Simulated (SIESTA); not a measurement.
# ZnSnO3 (R3c) in SIESTA: settings compared, part 3 of 3

SIESTA 5.4.2. The steps go on from the part before.

## (5) Single point, LDA, 11.05 Å³/atom

File ZnSnO3.fdf:

```
SystemName                      ZnSnO3
SystemLabel                     ZnSnO3
NumberOfSpecies                 3
NumberOfAtoms                   10
%block ChemicalSpeciesLabel
  1  50 Sn
  2  30 Zn
  3   8 O
%endblock ChemicalSpeciesLabel

LatticeConstant                 1.0 Ang
%block LatticeVectors
     2.6208287940     1.5131362096     4.6446899938
    -2.6208287940     1.5131362096     4.6446899938
     0.0000000000    -3.0262724194     4.6446899938
%endblock LatticeVectors
AtomicCoordinatesFormat         Fractional
%block AtomicCoordinatesAndAtomicSpecies
     0.5018440000     0.5018440000     0.5018440000  1  Sn
     0.0018440000     0.0018440000     0.0018440000  1  Sn
     0.7840720000     0.7840720000     0.7840720000  2  Zn
     0.2840720000     0.2840720000     0.2840720000  2  Zn
     0.3927690000     0.1071060000     0.7128080000  3  O
     0.7128080000     0.3927690000     0.1071060000  3  O
     0.1071060000     0.7128080000     0.3927690000  3  O
     0.2128080000     0.6071060000     0.8927690000  3  O
     0.6071060000     0.8927690000     0.2128080000  3  O
     0.8927690000     0.2128080000     0.6071060000  3  O
%endblock AtomicCoordinatesAndAtomicSpecies

%block kgrid.MonkhorstPack
    4   0   0  0.0
    0   4   0  0.0
    0   0   4  0.0
%endblock kgrid.MonkhorstPack
XC.Functional                   LDA
XC.Authors                      PW92
PAO.BasisSize                   DZP
PAO.EnergyShift                 0.003 Ry
Mesh.Cutoff                     800 Ry
OccupationFunction              FD
ElectronicTemperature           0.05 eV
MaxSCFIterations                120
SCF.MustConverge                false
SCF.Mixer.Method                Pulay
SCF.Mixer.Weight                0.25
SCF.Mixer.History               8
SCF.DM.Tolerance                5.0e-05
SCF.H.Tolerance                 1.0e-03 eV
WriteForces                     true
Charge.Mulliken                 end
%block PAO.Basis
  Sn 4
  n=5 0 2
    6.393 0.000
  n=5 1 2
    8.565 0.000
  n=4 2 2
    3.767 0.000
  n=5 2 1
    8.565
  Zn 5
  n=3 0 2
    2.281 0.000
  n=4 0 2
    6.292 0.000
  n=3 1 2
    2.537 0.000
  n=4 1 1
    6.292
  n=3 2 2
    4.164 0.000
%endblock PAO.Basis
```

Potentials or basis: PseudoDojo 0.4 standard (LDA files), DZP (energy shift 0.003 Ry; two zetas on semicore shells).

Started as:

```
> siesta < ZnSnO3.fdf > ZnSnO3.out 2>&1
```

ZnSnO3.out:

```text
Version         : 5.4.2

                           ***********************
                           *  WELCOME TO SIESTA  *
                           ***********************

 NOTE: Siesta V5 introduces some new defaults for basis-set generation
 NOTE: which might lead to slightly different numerical results.
 NOTE: Please see the manual for full details and compatibility measures.

reinit: Reading from standard input
reinit: Dumping input in INPUT_TMP.78980
************************** Dump of input data file ****************************
SystemName                      ZnSnO3
SystemLabel                     ZnSnO3
NumberOfSpecies                 3
NumberOfAtoms                   10
%block ChemicalSpeciesLabel
  1  50 Sn
  2  30 Zn
  3   8 O
%endblock ChemicalSpeciesLabel
LatticeConstant                 1.0 Ang
%block LatticeVectors
     2.6208287940     1.5131362096     4.6446899938
    -2.6208287940     1.5131362096     4.6446899938
     0.0000000000    -3.0262724194     4.6446899938
%endblock LatticeVectors
AtomicCoordinatesFormat         Fractional
%block AtomicCoordinatesAndAtomicSpecies
     0.5018440000     0.5018440000     0.5018440000  1  Sn
     0.0018440000     0.0018440000     0.0018440000  1  Sn
     0.7840720000     0.7840720000     0.7840720000  2  Zn
     0.2840720000     0.2840720000     0.2840720000  2  Zn
     0.3927690000     0.1071060000     0.7128080000  3  O
     0.7128080000     0.3927690000     0.1071060000  3  O
     0.1071060000     0.7128080000     0.3927690000  3  O
     0.2128080000     0.6071060000     0.8927690000  3  O
     0.6071060000     0.8927690000     0.2128080000  3  O
[... 966 lines left out ...]
    (Free)Eharris+ p_basis*V_orbitals  =      -18335.301433 eV

mulliken: Atomic and Orbital Populations:

Species: Sn
Atom  Qatom  Qorb
               5s      5s      5py     5pz     5px     5py     5pz     5px
               4dxy    4dyz    4dz2    4dxz    4dx2-y2 4dxy    4dyz    4dz2
               4dxz    4dx2-y2 5dxy    5dyz    5dz2    5dxz    5dx2-y2
   1 12.486   0.586   0.282   0.347   0.369   0.347   0.115   0.052   0.115
              1.960   1.962   1.959   1.962   1.960   0.051   0.054   0.048

              0.054   0.051   0.046   0.002   0.116   0.002   0.046
   2 12.486   0.586   0.282   0.347   0.369   0.347   0.115   0.052   0.115
              1.960   1.962   1.959   1.962   1.960   0.051   0.054   0.048

              0.054   0.051   0.046   0.002   0.116   0.002   0.046

Species: Zn
Atom  Qatom  Qorb
               3s      3s      4s      4s      3py     3pz     3px     3py
               3pz     3px     4py     4pz     4px     3dxy    3dyz    3dz2
               3dxz    3dx2-y2 3dxy    3dyz    3dz2    3dxz    3dx2-y2
   3 19.138   1.940   0.020   0.293  -0.003   1.983   1.985   1.983   0.028
              0.026   0.028   0.300   0.286   0.300   1.960   1.955   1.958

              1.955   1.960   0.033   0.042   0.029   0.042   0.033
   4 19.138   1.940   0.020   0.293  -0.003   1.983   1.985   1.983   0.028
              0.026   0.028   0.300   0.286   0.300   1.960   1.955   1.958

              1.955   1.960   0.033   0.042   0.029   0.042   0.033

Species: O
Atom  Qatom  Qorb
               2s      2s      2py     2pz     2px     2py     2pz     2px
               3Pdxy   3Pdyz   3Pdz2   3Pdxz   3Pdx2-y2
   5  6.792   1.935  -0.106   1.762   1.884   1.980  -0.171  -0.225  -0.296
              0.007   0.006   0.005   0.006   0.006
   6  6.792   1.935  -0.106   1.928   1.884   1.814  -0.270  -0.225  -0.197
              0.005   0.007   0.005   0.005   0.007
   7  6.792   1.935  -0.106   1.923   1.884   1.819  -0.260  -0.225  -0.207
              0.007   0.005   0.005   0.007   0.006
   8  6.792   1.935  -0.106   1.923   1.884   1.819  -0.260  -0.225  -0.207
              0.007   0.005   0.005   0.007   0.006
   9  6.792   1.935  -0.106   1.762   1.884   1.980  -0.171  -0.225  -0.296
              0.007   0.006   0.005   0.006   0.006
  10  6.792   1.935  -0.106   1.928   1.884   1.814  -0.270  -0.225  -0.197
              0.005   0.007   0.005   0.005   0.007

mulliken: Qtot =      104.000

Mulliken Atomic Populations:
Atom #   charge [q] valence [e]  Species
     1     1.514309   12.485691  Sn
     2     1.514309   12.485691  Sn
     3     0.862038   19.137962  Zn
     4     0.862038   19.137962  Zn
     5    -0.792115    6.792115  O
     6    -0.792115    6.792115  O
     7    -0.792115    6.792115  O
     8    -0.792115    6.792115  O
     9    -0.792115    6.792115  O
    10    -0.792115    6.792115  O
 Total    -0.000000

Job completed
```

It took 11 min on 1 thread of Intel Xeon at 2.50GHz (Skylake/Cascade Lake), shared host; peak memory 0.63 GiB.

Results:

```
Free energy            : -18340.9315 eV
Pressure               : 2.2 GPa
Largest force          : 0.400 eV/Å
Band gap on the k mesh : 1.48 eV, direct
```

Caveat: short orbitals over semicore shells can move pressures by several GPa; the valence orbitals were made in a potential fitted to the semicore shell under them, which widens gaps by tenths of an eV or more; spin-orbit coupling is left out, which moves the levels of the heavy elements; the basis of atomic orbitals isn't converged, which shifts pressures, moduli and gaps.

## (6) Single point, LDA, 11.29 Å³/atom

ZnSnO3.fdf, as its differences from that of step 5:

```diff
@@ -12,5 +12,5 @@
 %block LatticeVectors
-     2.6208287940     1.5131362096     4.6446899938
-    -2.6208287940     1.5131362096     4.6446899938
-     0.0000000000    -3.0262724194     4.6446899938
+     2.6392859429     1.5237924495     4.6774001560
+    -2.6392859429     1.5237924495     4.6774001560
+     0.0000000000    -3.0475848992     4.6774001560
 %endblock LatticeVectors
```

Potentials or basis: PseudoDojo 0.4 standard (LDA files), DZP (energy shift 0.003 Ry; two zetas on semicore shells).

Started as:

```
> siesta ZnSnO3.fdf > ZnSnO3.out 2>&1
```

It took 9.1 min on 1 thread of Intel Xeon at 2.50GHz (Skylake/Cascade Lake), shared host; peak memory 0.62 GiB.

It converged, with:

```
Free energy            : -18340.9318 eV
Pressure               : -2.1 GPa
Largest force          : 0.356 eV/Å
Band gap on the k mesh : 1.32 eV, direct
```

Caveat: short orbitals over semicore shells can move pressures by several GPa; the valence orbitals were made in a potential fitted to the semicore shell under them, which widens gaps by tenths of an eV or more; spin-orbit coupling is left out, which moves the levels of the heavy elements; the basis of atomic orbitals isn't converged, which shifts pressures, moduli and gaps.

## (7) Single point, LDA, 11.52 Å³/atom

ZnSnO3.fdf, as its differences from that of step 6:

```diff
@@ -12,5 +12,5 @@
 %block LatticeVectors
-     2.6392859429     1.5237924495     4.6774001560
-    -2.6392859429     1.5237924495     4.6774001560
-     0.0000000000    -3.0475848992     4.6774001560
+     2.6574884901     1.5343016951     4.7096591075
+    -2.6574884901     1.5343016951     4.7096591075
+     0.0000000000    -3.0686033902     4.7096591075
 %endblock LatticeVectors
```

Started as:

```
> siesta < ZnSnO3.fdf > ZnSnO3.out 2>&1
```

It took 12 min on 1 thread of Intel Xeon at 2.50GHz (Skylake/Cascade Lake), shared host; peak memory 0.78 GiB.

The run converged. Its results:

```
Free energy            : -18340.8730 eV
Pressure               : -5.8 GPa
Largest force          : 0.318 eV/Å
Band gap on the k mesh : 1.16 eV, direct
```

Caveat: short orbitals over semicore shells can move pressures by several GPa; the valence orbitals were made in a potential fitted to the semicore shell under them, which widens gaps by tenths of an eV or more; spin-orbit coupling is left out, which moves the levels of the heavy elements; the basis of atomic orbitals isn't converged, which shifts pressures, moduli and gaps.

## (8) Single point, LDA, 11.76 Å³/atom

ZnSnO3.fdf, as its differences from that of step 7:

```diff
@@ -12,5 +12,5 @@
 %block LatticeVectors
-     2.6574884901     1.5343016951     4.7096591075
-    -2.6574884901     1.5343016951     4.7096591075
-     0.0000000000    -3.0686033902     4.7096591075
+     2.6754450381     1.5446689129     4.7414820938
+    -2.6754450381     1.5446689129     4.7414820938
+     0.0000000000    -3.0893378259     4.7414820938
 %endblock LatticeVectors
```

Started as:

```
> siesta < ZnSnO3.fdf > ZnSnO3.out 2>&1
```

Wall time 10 min (1 thread of Intel Xeon at 2.50GHz (Skylake/Cascade Lake), shared host); peak memory 0.77 GiB.

It converged, with:

| Property | Result |
| --- | --- |
| Free energy | -18340.7623 eV |
| Pressure | -9.2 GPa |
| Largest force | 0.284 eV/Å |
| Band gap on the k mesh | 1.02 eV, direct |

Caveat: short orbitals over semicore shells can move pressures by several GPa; the valence orbitals were made in a potential fitted to the semicore shell under them, which widens gaps by tenths of an eV or more; spin-orbit coupling is left out, which moves the levels of the heavy elements; the basis of atomic orbitals isn't converged, which shifts pressures, moduli and gaps.

## (9) Single point, LDA, 11.99 Å³/atom

ZnSnO3.fdf, as its differences from that of step 8:

```diff
@@ -12,5 +12,5 @@
 %block LatticeVectors
-     2.6754450381     1.5446689129     4.7414820938
-    -2.6754450381     1.5446689129     4.7414820938
-     0.0000000000    -3.0893378259     4.7414820938
+     2.6931637335     1.5548988065     4.7728835526
+    -2.6931637335     1.5548988065     4.7728835526
+     0.0000000000    -3.1097976131     4.7728835526
 %endblock LatticeVectors
```

Potentials or basis: PseudoDojo 0.4 standard (LDA files), DZP (energy shift 0.003 Ry; two zetas on semicore shells).

Started as:

```
> siesta ZnSnO3.fdf > ZnSnO3.out 2>&1
```

Wall time 9.4 min (1 thread of Intel Xeon at 2.50GHz (Skylake/Cascade Lake), shared host); peak memory 0.76 GiB.

Results (log left out):

```yaml
Free_energy: -18340.6056 eV
Pressure: -12.1 GPa
Largest_force: 0.255 eV/Å
Band_gap_on_the_k_mesh: 0.88 eV, direct
```

Caveat: short orbitals over semicore shells can move pressures by several GPa; the valence orbitals were made in a potential fitted to the semicore shell under them, which widens gaps by tenths of an eV or more; spin-orbit coupling is left out, which moves the levels of the heavy elements; the basis of atomic orbitals isn't converged, which shifts pressures, moduli and gaps.

## (10) Single point, LDA, 12.23 Å³/atom

ZnSnO3.fdf, as its differences from that of step 9:

```diff
@@ -12,5 +12,5 @@
 %block LatticeVectors
-     2.6931637335     1.5548988065     4.7728835526
-    -2.6931637335     1.5548988065     4.7728835526
-     0.0000000000    -3.1097976131     4.7728835526
+     2.7106522998     1.5649958349     4.8038771714
+    -2.7106522998     1.5649958349     4.8038771714
+     0.0000000000    -3.1299916699     4.8038771714
 %endblock LatticeVectors
```

Started as:

```
> siesta ZnSnO3.fdf > ZnSnO3.out 2>&1
```

It took 9 min on 1 thread of Intel Xeon at 2.50GHz (Skylake/Cascade Lake), shared host; peak memory 0.75 GiB.

It converged, with:

```
Free energy            : -18340.4084 eV
Pressure               : -14.7 GPa
Largest force          : 0.231 eV/Å
Band gap on the k mesh : 0.75 eV, direct
```

Caveat: short orbitals over semicore shells can move pressures by several GPa; the valence orbitals were made in a potential fitted to the semicore shell under them, which widens gaps by tenths of an eV or more; spin-orbit coupling is left out, which moves the levels of the heavy elements; the basis of atomic orbitals isn't converged, which shifts pressures, moduli and gaps.

## (11) Equation of state, LDA

This step only gathers the single runs of the series.

What came out:

- Equilibrium volume: 11.17 Å³/atom
- Bulk modulus at fixed shape and positions: 203 GPa
- Pressure derivative of the bulk modulus: 4.9

Energy against volume, from the lowest point:
```csv
volume (Å³/atom),energy (meV/atom)
11.052,0.03
11.287,0.00
11.522,5.88
11.757,16.95
11.992,32.62
12.227,52.34
```

Caveat: short orbitals over semicore shells can move pressures by several GPa; the valence orbitals were made in a potential fitted to the semicore shell under them, which widens gaps by tenths of an eV or more; the cell was scaled at fixed shape and fractional positions, which overstates the stiffness of a crystal with free parameters, most of all of layers and chains; the basis of atomic orbitals isn't converged, which shifts pressures, moduli and gaps.

## (12) The runs side by side

| task | level | potentials or basis | k mesh | gap on the mesh (eV) | pressure (GPa) | largest force (eV/Å) |
| --- | --- | --- | --- | --- | --- | --- |
| band structure | PBE | PseudoDojo 0.4 standard (PBE files), DZP (energy shift 0.003 Ry; two zetas on semicore shells) | 6 × 6 × 6 | 1.08 | 3.0 | 0.27 |
| band structure | LDA | PseudoDojo 0.4 standard (LDA files), DZP (energy shift 0.003 Ry; two zetas on semicore shells) | 6 × 6 × 6 | 1.02 | -9.2 | 0.28 |
| band structure | PBEsol | PseudoDojo 0.4 standard (PBEsol files), DZP (energy shift 0.003 Ry; two zetas on semicore shells) | 6 × 6 × 6 | 1.01 | -3.4 | 0.28 |
| equation of state | LDA | PseudoDojo 0.4 standard (LDA files), DZP (energy shift 0.003 Ry; two zetas on semicore shells) | 4 × 4 × 4 | - | - | - |

Alike in all rows: no spin polarisation; cell as given; smearing fermi-dirac 0.05 eV; grid cutoff 800 Ry; energy shift 0.003 Ry.

Caveats: short orbitals over semicore shells can move pressures by several GPa; the valence orbitals were made in a potential fitted to the semicore shell under them, which widens gaps by tenths of an eV or more; the basis of atomic orbitals isn't converged, which shifts pressures, moduli and gaps; spin-orbit coupling is left out, which moves the levels of the heavy elements (some runs); the cell was scaled at fixed shape and fractional positions, which overstates the stiffness of a crystal with free parameters, most of all of layers and chains (some runs).

Absolute energies hang on the potentials; compare differences alone.
